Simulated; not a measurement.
The system is Y2C.

```
Y C
1.0
     1.81242    1.04640    5.98800
    -1.81242    1.04640    5.98800
     0.00000   -2.09280    5.98800
Y C
2 1
Direct
  0.74207 0.74207 0.74207
  0.25793 0.25793 0.25793
  0.00000 0.00000 0.00000
```

Base run:

- Program: an electronic-structure code
- Functional: HSE06 form with a typed share of exact exchange
- Potentials or basis: built-in PAW
- Cutoff: 420 eV (not typed: the program's choice for these potentials)
- k mesh: 5 × 5 × 5
- Occupations: fermi-dirac, width 0.05 eV
- Spin: no spin polarisation

Its results: band gap on the k mesh 0.76 eV, indirect (least direct gap 1.10 eV); pressure -0.1 GPa; largest force 0.450 eV/Å.

**Question.** After a change of settings the same cell gave: band gap on the k mesh none (metal or under the smearing width); pressure -0.2 GPa; largest force 0.385 eV/Å. Which change was it?
A. share of exact exchange from 0.5 to 0.1
B. share of exact exchange from 0.5 to 0.4
C. share of exact exchange from 0.5 to 0.3

**Answer.** A.

Caveats: some runs use coarse meshes; the PAW data sets come from PBE, with cores solved anew for the run's functional, which leaves a small shift of forces and pressure; the thresholds are loose for stress; odd divisions of the mesh miss points on the zone boundary, where band edges often lie, so the gap on the mesh can be too wide (some runs).

Timing: 10 timed runs behind this (inputs of 3 atoms) took 47 to 75 s of wall time each (median 65 s), on 2 threads of Intel Xeon at 2.7 GHz. Launch command: `dft run input.yaml --threads 2 --pin off --max-ram 5632MiB --backend cpu --events-out ev --progress --plain --runs-dir out`. The hosts were shared, and the program was a development build.
